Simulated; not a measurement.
Structure: CuTe2Br (P2_1/c) from a database of computed structures, at its r2SCAN+rVV10 minimum. The symmetry is P2_1/c (No. 14, monoclinic); a = 8.353 Å, b = 5.018 Å, c = 12.306 Å, β = 116.7° in the conventional setting, 28.79 Å³ an atom. Around Cu lie 2 Br at 2.46 Å and 2 Te at 2.52–2.53 Å; around Te lie 1 Cu at 2.52 Å and 2 Te at 2.75–2.84 Å; around Te lie 1 Cu at 2.53 Å and 2 Te at 2.75–2.84 Å; around Br lie 2 Cu at 2.46 Å.

```cif
data_structure
_symmetry_space_group_name_H-M 'P 1'
_symmetry_Int_Tables_number 1
_cell_length_a 8.3527
_cell_length_b 5.0176
_cell_length_c 12.3063
_cell_angle_alpha 90.000
_cell_angle_beta 116.743
_cell_angle_gamma 90.000
_cell_volume 460.59
loop_
_atom_site_label
_atom_site_type_symbol
_atom_site_fract_x
_atom_site_fract_y
_atom_site_fract_z
_atom_site_occupancy
Cu1 Cu 0.81825 0.14881 0.24988 1
Cu2 Cu 0.18175 0.64881 0.25012 1
Cu3 Cu 0.18175 0.85119 0.75012 1
Cu4 Cu 0.81825 0.35119 0.74988 1
Te1 Te 0.72746 0.00523 0.86055 1
Te2 Te 0.58154 0.79883 0.14267 1
Te3 Te 0.58154 0.70117 0.64267 1
Te4 Te 0.41846 0.20117 0.85733 1
Te5 Te 0.27254 0.50523 0.63945 1
Te6 Te 0.27254 0.99477 0.13945 1
Te7 Te 0.72746 0.49477 0.36055 1
Te8 Te 0.41846 0.29883 0.35733 1
Br1 Br 0.90949 0.09920 0.61589 1
Br2 Br 0.90949 0.40080 0.11589 1
Br3 Br 0.09051 0.90080 0.38411 1
Br4 Br 0.09051 0.59920 0.88411 1
```

3 runs of a PAW code on this cell differ in the functional (and in the settings that go with it). Levels are in eV from each run's valence top; v1 is the last filled band, c1 the first empty one.

Run A, mean stress +0.9 GPa (compression positive):
```tsv
point	v4	v3	v2	v1	c1	c2
Γ	-0.57	-0.46	-0.45	-0.23	0.71	1.35
Z	-0.31	-0.31	-0.05	-0.05	1.32	1.32
D	-0.40	-0.40	-0.23	-0.23	1.38	1.38
B	-0.53	-0.53	-0.27	-0.27	1.25	1.25
A	-0.45	-0.45	-0.08	-0.08	0.84	0.84
E	-0.21	-0.21	-0.15	-0.15	1.62	1.62
```

Run B, mean stress +0.9 GPa (compression positive):
```tsv
point	v4	v3	v2	v1	c1	c2
Γ	-0.75	-0.73	-0.64	-0.39	1.29	1.92
Z	-0.39	-0.39	-0.03	-0.03	1.91	1.91
D	-0.46	-0.46	-0.28	-0.28	1.98	1.98
B	-0.76	-0.76	-0.44	-0.44	1.84	1.84
A	-0.58	-0.58	-0.23	-0.23	1.39	1.39
E	-0.30	-0.30	-0.16	-0.16	2.20	2.20
```

Run C, mean stress +0.8 GPa (compression positive):
```tsv
point	v4	v3	v2	v1	c1	c2
Γ	-0.77	-0.74	-0.65	-0.40	1.95	2.59
Z	-0.40	-0.40	-0.03	-0.03	2.58	2.58
D	-0.47	-0.47	-0.29	-0.29	2.66	2.66
B	-0.78	-0.78	-0.45	-0.45	2.52	2.52
A	-0.59	-0.59	-0.23	-0.23	2.05	2.05
E	-0.30	-0.30	-0.16	-0.16	2.88	2.88
```

Task: Match the runs to r2SCAN, HSE06, PBE0.

Result: A is r2SCAN, B is HSE06, C is PBE0. In order of the gap: r2SCAN 0.71, HSE06 1.29, PBE0 1.95 eV.

No spin polarisation and no zero-point or thermal motion.

No spin-orbit coupling is included; it can move band edges with weight on the heavy atoms by tenths of an eV.

The stress of a hybrid is loosely converged in these runs.

The meshes of the hybrids are coarse, so their gaps aren't converged to the digits shown.

Run times: 6 timed runs behind this (inputs of 16 atoms) took 9.8 s to 3.8 min of wall time each (median 76 s), on one NVIDIA H100 GPU, with 2 threads of AMD EPYC 7R13 (Zen 3). For example: r2SCAN single point, 9.8 s; PBE band structure, 27 s; r2SCAN+rVV10 relaxation, 2.1 min; HSE06 single point, 2.7 min; PBE0 single point, 3.8 min. The times give a sense of scale, and aren't a controlled comparison. The hosts were shared, so the times are rough. The program was a development build.
